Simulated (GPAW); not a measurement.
# Cu3Pd (P4/mmm) in GPAW: reference runs

Aim: a first look at Cu3Pd with PBEsol, on the cell as given and on a disturbed one.

Everything below comes from runs of GPAW 26.7.0. Logs are shortened: lines on timing, memory, paths and dates and some standing lists are left out, and cuts for length are marked. The log counts tension as positive stress, the text compression.

## (1) Starting point

It takes space group P4/mmm (No. 123, tetragonal). Conventional cell: a = 3.697 Å, b = 3.697 Å, c = 3.659 Å, α = 90.00°, β = 90.00°, γ = 90.00°. Around Pd (site symmetry 4/mmm) lie 12 Cu at 2.60 to 2.61 Å. Cu (site symmetry 4/mmm) is surrounded by 8 Cu at 2.60 Å and 4 Pd at 2.61 Å. Cu (site symmetry mmm) is surrounded by 4 Pd at 2.60 Å and 8 Cu at 2.60 to 2.61 Å.

## (2) Single point, PBEsol

The input, run.py:

```python
from ase import Atoms
from ase.dft.bandgap import bandgap
from ase.io import write
from ase.units import GPa
from gpaw import GPAW, PW, setup_paths

setup_paths.insert(0, '.')

atoms = Atoms(['Pd', 'Cu', 'Cu', 'Cu'],
              cell=[[3.697, 0.0, 0.0],
                    [0.0, 3.697, 0.0],
                    [0.0, 0.0, 3.659]],
              scaled_positions=[[0.0, 0.0, 0.0],
                                [0.5, 0.5, 0.0],
                                [0.5, 0.0, 0.5],
                                [0.0, 0.5, 0.5]],
              pbc=True)

calc = GPAW(mode=PW(600),
            xc='PBEsol',
            kpts={'size': (7, 7, 7), 'gamma': True},
            occupations={'name': 'fermi-dirac', 'width': 0.05},
            nbands=45,
            convergence={'density': 1e-05, 'energy': 1e-05},
            maxiter=150,
            txt='gpaw.txt')
atoms.calc = calc
energy = atoms.get_potential_energy()
forces = atoms.get_forces()
stress = atoms.get_stress()
calc.write('gs.gpw')
write('result.traj', atoms)
print(f'Energy: {energy:.6f} eV')
print('Forces (eV/A):')
print(forces.round(4))
print('Stress (GPa):', (stress / GPa).round(3))
print('Fermi level:', round(calc.get_fermi_level(), 4), 'eV')
print(f'Gap: {bandgap(calc)[0]:.4f} eV, direct: {bandgap(calc, direct=True)[0]:.4f} eV')
```

Potentials or basis: PAW data sets generated in the run's folder for this functional, pw.

On the command line:

```
$ gpaw-setup -f PBEsol Cu Pd
$ OMP_NUM_THREADS=1 python run.py
```

gpaw.txt:

```text
__  _  _
 | _ |_)|_||  |
 |__||  | ||/\| - 26.7.0

Input parameters:
  mode=PW(ecut=600.0),
  convergence={'density': 1e-05, 'energy': 1e-05},
  kpts=MonkhorstPack(size=(7, 7, 7), gamma=True),
  maxiter=150,
  nbands=45,
  occupations=Occupations(name='fermi-dirac', width=0.05),
  xc=XC(name='PBEsol')

Diagonalizing LCAO Hamiltonian
Converting LCAO to pw mode
   .--------.
  /|        |
 * |        |
 |Cu        |
 | .-Cu-----.
 |/    Cu  /
 Pd-------*

Atoms  # Å, Bohr magnetons
|   | symbol |        x |        y |        z |    initial magnetic moments |
|---|--------|----------|----------|----------|-----------------------------|
| 0 |     Pd | 0.000000 | 0.000000 | 0.000000 | ( 0.0000,  0.0000,  0.0000) |
| 1 |     Cu | 1.848500 | 1.848500 | 0.000000 | ( 0.0000,  0.0000,  0.0000) |
| 2 |     Cu | 1.848500 | 0.000000 | 1.829500 | ( 0.0000,  0.0000,  0.0000) |
| 3 |     Cu | 0.000000 | 1.848500 | 1.829500 | ( 0.0000,  0.0000,  0.0000) |

Unit cell  # Å
| periodic |        x |        y |        z |  lengths |    angles |
|----------|----------|----------|----------|----------|-----------|
|      yes | 3.697000 | 0.000000 | 0.000000 | 3.697000 | 90.000000 |
|      yes | 0.000000 | 3.697000 | 0.000000 | 3.697000 | 90.000000 |
|      yes | 0.000000 | 0.000000 | 3.659000 | 3.659000 | 90.000000 |

Number of symmetries: 16
Symmetry operations  # r_c * U_cc + t_c -> r_c
|    | kind |            matrix            |
|----|------|------------------------------|
|  0 |  E   |  1, 0, 0,  0, 1, 0,  0, 0, 1 |
|  1 |  σ   |  1, 0, 0,  0, 1, 0,  0, 0,-1 |
|  2 |  σ   |  1, 0, 0,  0,-1, 0,  0, 0, 1 |
|  3 |  C2  |  1, 0, 0,  0,-1, 0,  0, 0,-1 |
|  4 |  σ   |  0, 1, 0,  1, 0, 0,  0, 0, 1 |
|  5 |  C2  |  0, 1, 0,  1, 0, 0,  0, 0,-1 |
|  6 |  C4  |  0, 1, 0, -1, 0, 0,  0, 0, 1 |
|  7 |  S4  |  0, 1, 0, -1, 0, 0,  0, 0,-1 |
|  8 |  C4  |  0,-1, 0,  1, 0, 0,  0, 0, 1 |
|  9 |  S4  |  0,-1, 0,  1, 0, 0,  0, 0,-1 |
| 10 |  σ   |  0,-1, 0, -1, 0, 0,  0, 0, 1 |
| 11 |  C2  |  0,-1, 0, -1, 0, 0,  0, 0,-1 |
| 12 |  σ   | -1, 0, 0,  0, 1, 0,  0, 0, 1 |
| 13 |  C2  | -1, 0, 0,  0, 1, 0,  0, 0,-1 |
| 14 |  C2  | -1, 0, 0,  0,-1, 0,  0, 0, 1 |
| 15 |  i   | -1, 0, 0,  0,-1, 0,  0, 0,-1 |

BZ-sampling:
  Number of BZ points: 343
  Number of IBZ points: 40

  Monkhorst-Pack size: [7, 7, 7]
  Monkhorst-Pack shift: [0, 0, 0]

K-points  # in reciprocal-cell coordinates
|     |                                coordinates |     weight |
|-----|--------------------------------------------|------------|
|   0 | (  0.00000000,   0.00000000,   0.00000000) | 0.00291545 |
|   1 | (  0.00000000,   0.00000000,   0.14285714) | 0.00583090 |
|   2 | (  0.00000000,   0.00000000,   0.28571429) | 0.00583090 |
|   3 | (  0.00000000,   0.00000000,   0.42857143) | 0.00583090 |
|   4 | (  0.14285714,   0.00000000,   0.00000000) | 0.01166181 |
|   5 | (  0.14285714,   0.00000000,   0.14285714) | 0.02332362 |
|   6 | (  0.14285714,   0.00000000,   0.28571429) | 0.02332362 |
|   7 | (  0.14285714,   0.00000000,   0.42857143) | 0.02332362 |
|   8 | (  0.14285714,   0.14285714,   0.00000000) | 0.01166181 |
|   9 | (  0.14285714,   0.14285714,   0.14285714) | 0.02332362 |
| ... |                                            |            |
|  39 | (  0.42857143,   0.42857143,   0.42857143) | 0.02332362 |

Plane wave coefficients: 1703
Cutoff: 600.0 eV

Spin-components: 1 (collinear spins)
Bands:           45
Projectors:      24
Spin-degeneracy: 2
Datatype:        complex128

Parallelization:
  kpt:    1
  domain: 1
  band:   1

Density:
  Valence electrons: 49.0
  Components: 1
  Grid points: [21 21 21]
  Charge: 0.0  # |e|

Potential:
  Grid points: [21 21 21]

species:
  Pd:
    name:    Palladium
    Z:       46.0
    valence: 16
    core:    30
    charge:  0.0  # [|e|]
    compensation charges:
      type: gauss
      rc: 0.38  # [Å]
      lmax: 2
    cutoffs:
      filter: 2.38  # [Å]
      core: 2.28  # [Å]
    projectors
    | kind |    occ | energy [eV] | rcut [Å] |
    |------|--------|-------------|----------|
    |   5s |  0.000 |      -3.290 |    1.228 |
    |   4p |  6.000 |     -51.151 |    1.360 |
    |   5p |  0.000 |      -0.235 |    1.360 |
    |   4d | 10.000 |      -4.049 |    1.228 |
    |    s |        |      23.922 |    1.228 |
    |    d |        |      23.162 |    1.228 |

    Using partial waves for Pd as LCAO basis

  Cu:
    name:    Copper
    Z:       29.0
    valence: 11
    core:    18
    charge:  0.0  # [|e|]
    compensation charges:
      type: gauss
      rc: 0.33  # [Å]
      lmax: 2
    cutoffs:
      filter: 2.06  # [Å]
      core: 2.43  # [Å]
    projectors
    | kind |    occ | energy [eV] | rcut [Å] |
    |------|--------|-------------|----------|
    |   4s |  1.000 |      -4.607 |    1.164 |
    |   4p |  0.000 |      -0.637 |    1.164 |
    |   3d | 10.000 |      -5.060 |    1.058 |
    |    s |        |      22.604 |    1.164 |
    |    p |        |      26.574 |    1.164 |
    |    d |        |      22.151 |    1.058 |

    Using partial waves for Cu as LCAO basis

Reference energy: -272114.041656  # eV

eigensolver:
  PPCG
  Converge bands: occupied
  niter=2

density mixing:
  MSR1-Mixer
  Pratt-step length: 0.05
  Maximum mixing coefficient: 0.75
  Old densities: 10
  SVD Regularization: 0.005
  Good broyden scale: 1.0
  Trust region scale: 1.0
  Backstep threshold: 4.0
  History deletion threshold: 6.0
  Fourier metric: weight=20.0, sigma=0.015

occupation numbers:
  Fermi-Dirac:
    width: 0.0500  # eV

poisson solver:
  ecut: 4800.0  # eV

xc functional:
  name: PBEsol with 2 nearest neighbor stencil

convergence criteria:
- Maximum integral of absolute [dens]ity change: 1e-05 electrons / valence electron
- Maximum [total energy] change in last 3 cyles: 1e-05 eV / valence electron
- Maximum integral of absolute [eigenst]ate change: 4e-08 eV^2 / valence electron
maximum number of iterations: 150

SCF iterations
|iter     | |      energy | eigst |  dens |
|---------|-|-------------|-------|-------|
|iter:   1| |  -21.775176 | +0.33 |       |
|iter:   2| |  -20.581036 | -1.80 | -0.93 |
|iter:   3| |  -21.021989 | -0.96 | -0.98 |
|iter:   4| |  -17.958206 | -1.70 | -1.16 |
|iter:   5| |  -17.703993 | -2.40 | -1.63 |
|iter:   6| |  -17.679507 | -3.66 | -2.04 |
|iter:   7| |  -17.669952 | -3.82 | -2.33 |
|iter:   8| |  -17.668974 | -4.76 | -2.82 |
|iter:   9| |  -17.668939 | -5.65 | -3.24 |
|iter:  10| |  -17.668965c| -5.96 | -3.66 |
|iter:  11| |  -17.668967c| -7.10 | -4.21 |
|iter:  12| |  -17.668970c| -7.59c| -4.51 |
|iter:  13| |  -17.668969c| -8.39c| -5.62c|

Converged in 13 steps
Energy contributions relative to reference atoms: (reference = -272114.041656)

Energy contributions:
  Kinetic:         -42.556368
  Coulomb:          29.807442
  Zero:              0.015796
  External:          0.000000
  Xc:               -4.929808
  Entropy:          -0.012064
  Spinorbit:         0.000000
  ----------------------------
  Free energy:     -17.675002
  Extrapolated:    -17.668969

dipole moment: (-19.079743, -19.079743, -18.883443)  # |e|*Ang

Fermi level: 8.213
Eigenvalues  # (at kpt = [0.000, 0.000, 0.000])
| band index |      eig [eV] | occ [0-2] |
|------------|---------------|-----------|
|          0 |       -41.693 |     2.000 |
|        ... |               |           |
|         16 |         6.991 |     2.000 |
|         17 |         7.008 |     2.000 |
|         18 |         7.008 |     2.000 |
|         19 |         7.368 |     2.000 |
|         20 |         7.377 |     2.000 |
|         21 |         7.778 |     2.000 |
[... 8 lines left out ...]
|         30 |        20.330 |     0.000 |
|         31 |        20.330 |     0.000 |
|        ... |               |           |
|         44 |        33.358 |     0.000 |

No gap
No difference between direct/indirect transitions

Forces  # eV/Ang
|        x |        y |       z |
|----------|----------|---------|
|  0.00000 |  0.00000 | 0.00000 |  # Pd   0
| -0.00000 | -0.00000 | 0.00000 |  # Cu   1
|  0.00000 | -0.00000 | 0.00000 |  # Cu   2
| -0.00000 |  0.00000 | 0.00000 |  # Cu   3

Stress tensor  # eV/Ang^3
|        x |        y |        z |
|----------|----------|----------|
| 0.016212 | 0.000000 | 0.000000 |
| 0.000000 | 0.016212 | 0.000000 |
| 0.000000 | 0.000000 | 0.013485 |

# Writing to gs.gpw (mode='')
```

Wall time 84 s (1 thread of Arm Neoverse V1, shared host); peak memory 0.23 GiB.

Results:

```
Free energy            : -17.6750 eV
Pressure               : -2.5 GPa
Band gap on the k mesh : none (metal or under the smearing width)
```

Caveat: with these Cu and Au data sets, volumes or pressures lay over 1.5 % or 2 GPa off other programs in two to four cells of ten.

## (3) Single point, PBEsol (atoms moved at random, drawn with an rms of 0.05 Å)

Changes to run.py since step 2:

```diff
@@ -12,6 +12,6 @@
                     [0.0, 0.0, 3.659]],
-              scaled_positions=[[0.0, 0.0, 0.0],
-                                [0.5, 0.5, 0.0],
-                                [0.5, 0.0, 0.5],
-                                [0.0, 0.5, 0.5]],
+              scaled_positions=[[-0.008928, 0.010984, 0.004227],
+                                [0.488806, 0.489425, -0.003862],
+                                [0.503295, -0.008996, 0.502296],
+                                [-0.001624, 0.485121, 0.493625]],
               pbc=True)
```

Potentials or basis: PAW data sets generated in the run's folder for this functional, pw.

On the command line:

```
$ gpaw-setup -f PBEsol Cu Pd
$ OMP_NUM_THREADS=1 python run.py
```

It took 5.9 min on 1 thread of Arm Neoverse V1, shared host; peak memory 0.44 GiB.

Results (log left out):

```
Free energy            : -17.6229 eV
Pressure               : -1.8 GPa
Largest force          : 0.946 eV/Å
Band gap on the k mesh : none (metal or under the smearing width)
```

Forces in eV/Å, atoms in the order of the input:
```
Pd   0.189 -0.894 -0.246
Cu   0.124  0.410  0.028
Cu  -0.271 -0.078 -0.014
Cu  -0.042  0.562  0.231
```

Stress tensor (GPa, compression positive):
```
-2.08  0.16 -0.05
 0.16 -2.01  0.36
-0.05  0.36 -1.36
```

Levels at points of the mesh, in eV from the Fermi level:
```
           k point  band 21  band 22  band 23  band 24  band 25  band 26  band 27  band 28  band 29  band 30
(0.00, 0.00, 0.00)    -0.85    -0.45    -0.41    -0.40     1.97     2.00     2.19     8.20     8.23     8.49
```

Caveat: with these Cu and Au data sets, volumes or pressures lay over 1.5 % or 2 GPa off other programs in two to four cells of ten.
